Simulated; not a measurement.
**EuMg (Pm-3m): spiral at q = 0**

Method: DFT, PBE, all-electron LAPW, scalar-relativistic.

Command: `dft run input.yaml --threads 2 --pin off --max-ram 5120MiB --backend cpu --events-out ev --progress --plain --runs-dir out`

```yaml
crystal:
  lattice:
    - [4.04133276, 0.0, 0.0]
    - [0.0, 4.04133276, 0.0]
    - [0.0, 0.0, 4.04133276]
  atoms:
    - { symbol: Eu, position: [0.5, 0.5, 0.5], spin: 6.9, spin_axis: [1.0, 0.0, 0.0] }
    - { symbol: Mg, position: [0.0, 0.0, 0.0] }
magnetization:
  noncollinear: true
  spin_spiral: { q: [0.0, 0.0, 0.0] }
kpoints:
  mp_grid: { grid: [8, 8, 8] }
scf:
  occupations: { method: fermi_dirac, width: 0.05 }
hamiltonian:
  xc: pbe
  pseudopotentials: { kind: all_electron, lapw: { basis_error: 0.001 } }
output:
  eigenvalues: false
```

Log:

```
settings of this run that can trade accuracy for cost: output.eigenvalues: false. Do not mix this run's numbers with those of runs without the same settings; the input reference describes each key
LAPW: plane waves up to 6.480 Å⁻¹, error target 1.0e-3 eV per atom; small_component_spin mean_spin; Mg in spheres of 1.479 Å, 10 of its electrons in bands, Dirac shells []; Eu in spheres of 2.021 Å, 27 of its electrons in bands, Dirac shells [] (how accurate: hamiltonian.pseudopotentials.lapw.basis_error, Limitations)
band count auto-derived: 50 (N_el = 37.0; filled up to band 37; 46 by the electrons, moments and atoms)
Engine: dft
Pseudopotentials: kind: all_electron
Pseudopotential: Eu, LAPW, valence charge 27, lapw/all_electron/scalar/gaussian/Eu, Koelling and Harmon's equation, gaussian nucleus
Pseudopotential: Mg, LAPW, valence charge 10, lapw/all_electron/scalar/gaussian/Mg, Koelling and Harmon's equation, gaussian nucleus
Functional definition: PBE
  parameter kappa = 0.804
  parameter beta = 0.06672455060314922
  exchange = pbe_x(kappa = kappa, mu = beta*pi^2/3)
  correlation = pbe_c(beta = beta)
Crystal: 2 atoms, lattice volume = 66.005 Å³
Basis set: ecut = 160.00464180806605 eV, 305 PW (Γ), exchange–correlation at level 2
Bands: 50, of which v1, the nominal top of the filled ones, is band 37 counted from 1 (36 counted from 0)
Symmetry: 48 space group operations
k-points: 35 of 512
Spin spiral: q = (0, 0, 0) of the reciprocal vectors; moments are told in the frame that turns with it, a site's in that at the site
Non-local potential: Eu, projectors of the file, none
Non-local potential: Mg, projectors of the file, none
Initial density: superposition of atomic densities (chi_scale 0.1, normalization cell)
Starting moments: Σ|m| = 6.9 μB on 1 of 2 sites
Initial wavefunctions: plane waves of lowest kinetic energy (no species holds an atomic orbital)
Functional: x = pbe(κ = 0.804, μ = 0.2195149727645171), c = pbe(β = 0.06672455060314922)
iter 1 solved again at ethr=4.28e-4 eV; its pass at ethr=1.00e-1 eV (dr2=1.58e-1 eV) is discarded
SCF iter   1: F=—  HF=-300523.032533 eV  |F-HF|=—  |Δ(HF+E_count)|=         —  Δρ=1.20e-2  dr2=1.59e-1  dr2_m=1.22e-2  ethr=4.28e-4  |M|=6.54e0 ∫|m|=6.54e0 μB  β_m=0.30  ⟨swp⟩=2.8  Hψ=11423  notcnv=0
preconditioner: auto → Kerker (q_TF=auto, 2.477 Å⁻¹)  [metal: Δε(μ)=0.005 eV  Ē_g=3.608 eV  σ=0.050 eV  W_gap=0.02  n_scr=18 (ndim 8)  ℏωp=15.2 eV  f_vac=0.000  D(μ)=10.40/eV (n_scr^D=170)]
spin=Noncollinear: Kerker preconditioning applied to the charge; magnetization (m_x, m_y, m_z) channels mix plain (no charge-response kernel on spin).
SCF iter   2: F=—  HF=-300524.144012 eV  |F-HF|=—  |Δ(HF+E_count)|=    1.11e0  Δρ=1.03e-2  dr2=1.43e-1  dr2_m=1.59e-2  ethr=4.28e-4  |M|=7.32e0 ∫|m|=7.32e0 μB  β_m=1.00  ⟨swp⟩=3.0  Hψ=6010  notcnv=0
SCF iter   3: F=—  HF=-300523.160884 eV  |F-HF|=—  |Δ(HF+E_count)|=   9.83e-1  Δρ=6.61e-3  dr2=6.78e-2  dr2_m=1.27e-4  ethr=3.86e-4  |M|=7.29e0 ∫|m|=7.30e0 μB  β_m=0.30  ⟨swp⟩=2.9  Hψ=5418  notcnv=0
SCF iter   4: F=—  HF=-300522.999428 eV  |F-HF|=—  |Δ(HF+E_count)|=   1.61e-1  Δρ=1.42e-2  dr2=1.19e-1  dr2_m=3.06e-2  ethr=1.83e-4  |M|=6.67e0 ∫|m|=6.67e0 μB  β_m=0.30  ⟨swp⟩=3.1  Hψ=5717  notcnv=0
[...]
the basis was enlarged: its passes take 28.4 MiB over the memory plan, 2 of 2 planned eigensolver slots
[...]
SCF iter  14: F=—  HF=-300522.894777 eV  |F-HF|=—  |Δ(HF+E_count)|=   6.07e-5  Δρ=1.23e-4  dr2=3.16e-5  dr2_m=4.81e-7  ethr=3.71e-9  |M|=7.23e0 ∫|m|=7.24e0 μB  β_m=0.33  ⟨swp⟩=3.0  Hψ=5723  notcnv=0
SCF iter  15: F=—  HF=-300522.894994 eV  |F-HF|=—  |Δ(HF+E_count)|=   2.17e-4  Δρ=3.31e-4  dr2=5.42e-5  dr2_m=1.66e-5  ethr=3.71e-9  |M|=7.22e0 ∫|m|=7.22e0 μB  β_m=0.06  ⟨swp⟩=3.2  Hψ=5884  notcnv=0  recentre
SCF iter  16: F=—  HF=-300522.894769 eV  |F-HF|=—  |Δ(HF+E_count)|=   2.26e-4  Δρ=9.07e-5  dr2=1.80e-5  dr2_m=4.49e-7  ethr=3.71e-9  |M|=7.23e0 ∫|m|=7.23e0 μB  β_m=0.14  ⟨swp⟩=3.1  Hψ=5843  notcnv=0
SCF iter  17: F=—  HF=-300522.894782 eV  |F-HF|=—  |Δ(HF+E_count)|=   1.34e-5  Δρ=2.95e-5  dr2=3.73e-7  dr2_m=1.32e-7  ethr=3.71e-9  |M|=7.23e0 ∫|m|=7.23e0 μB  β_m=0.47  ⟨swp⟩=3.0  Hψ=5663  notcnv=0
SCF iter  18: F=—  HF=-300522.894781 eV  |F-HF|=—  |Δ(HF+E_count)|=   9.60e-7  Δρ=2.20e-5  dr2=1.16e-6  dr2_m=6.10e-8  ethr=1.01e-9  |M|=7.24e0 ∫|m|=7.24e0 μB  β_m=0.73  ⟨swp⟩=3.0  Hψ=5524  notcnv=0
SCF iter  19: F=—  HF=-300522.894781 eV  |F-HF|=—  |Δ(HF+E_count)|=   2.73e-7  Δρ=9.14e-6  dr2=2.04e-7  dr2_m=5.24e-10  ethr=1.01e-9  |M|=7.24e0 ∫|m|=7.24e0 μB  β_m=0.83  ⟨swp⟩=3.0  Hψ=5517  notcnv=0
SCF iter  20: F=-300522.894781 eV  HF=-300522.894781 eV  |F-HF|=3.48e-8  |Δ(HF+E_count)|=   4.12e-8  Δρ=3.29e-6  dr2=2.60e-8  dr2_m=1.23e-9  ethr=5.51e-10  |M|=7.24e0 ∫|m|=7.24e0 μB  ⟨swp⟩=2.6  Hψ=5356  notcnv=0
SCF 1 converged in 20 iterations: F = -300522.894781 eV  dr2 = 2.60e-8
WARN: this state was not checked for a lower one beside it: the run's test of it (scf.lower_state_search) could not run behind this SCF: none is made under non-collinear spin (noncollinear)
SCF converged after 20 iterations
Magnetization: |M| = 7.2369 μB,  M = (+7.2369, -0.0000, +0.0000) μB
Absolute magnetization: 7.2375 μB (∫|m|)
  site 0: m = (+7.0825, -0.0000, +0.0000) μB, |m| = 7.0825 μB  (R = 2.02 Å)
  site 1: m = (+0.0346, +0.0000, +0.0000) μB, |m| = 0.0346 μB  (R = 1.48 Å)
Free energy (F): -300522.894781 eV
Harris-Foulkes:  -300522.894781 eV  (|F-HF|=3.48e-8)
Internal energy: -300522.874478 eV  (E = F + TS)
E sigma→0 (E₀):  -300522.884629 eV
Entropy (-TS):   -0.020304 eV (-10.152 meV/atom)
Fermi energy:    8.649426 eV
--- Per-component energies (eV) ---
  E_band       = -1590.276999
  E_kinetic    = 325340.697375
  E_xc         = -7068.413910
  E_electrostatic = -618795.157942  (all electrons and nuclei)
  E_smearing   = -0.020304  (= −TS)
  E_closure    = 0.000000  (closes the sum)
  E_atoms      = -300510.903362  (free atoms, spherical and without spin; not in F)
  Σ components = -300522.894781   (vs F -300522.894781, Δ=0.00e0)
  Basis errors (estimates in eV, not in F): energy 8.1e-5 per atom: plane waves 3.6e-5 (1.8e-5 summed), levels above the bands 1.4e-38, relativity 1.6e-8, radial functions 4.5e-5, core shells 1.6e-8; eigenvalues (radial functions only) 1.9e-6; not estimated: angular momenta, meshes, grids; target (lapw.basis_error) 1.0e-3; muffin-tin radii Mg 1.479 Å, Eu 2.021 Å
settings of this run that can trade accuracy for cost: output.eigenvalues: false. Do not mix this run's numbers with those of runs without the same settings; the input reference describes each key
```

Site moments (μB): Eu1 7.08, Mg2 0.03. Cell moment 7.24 μB in the turning frame.

Without U a semilocal functional puts the f levels too near the Fermi level, which can change moments and the order of magnetic states; site and cell moments are spin moments. Spin–orbit coupling is left out although heavy atoms are present. In at least one run the program's final test of stability wasn't made or came to no verdict. With open f shells a run can end in a state that isn't the lowest. The magnetic state is the one that this cell and start allow. It needn't be the compound's measured order, which may need a larger cell or be absent.

It took 76 s on 2 threads of Arm Neoverse V2, on a shared host, peak memory 0.57 GiB.
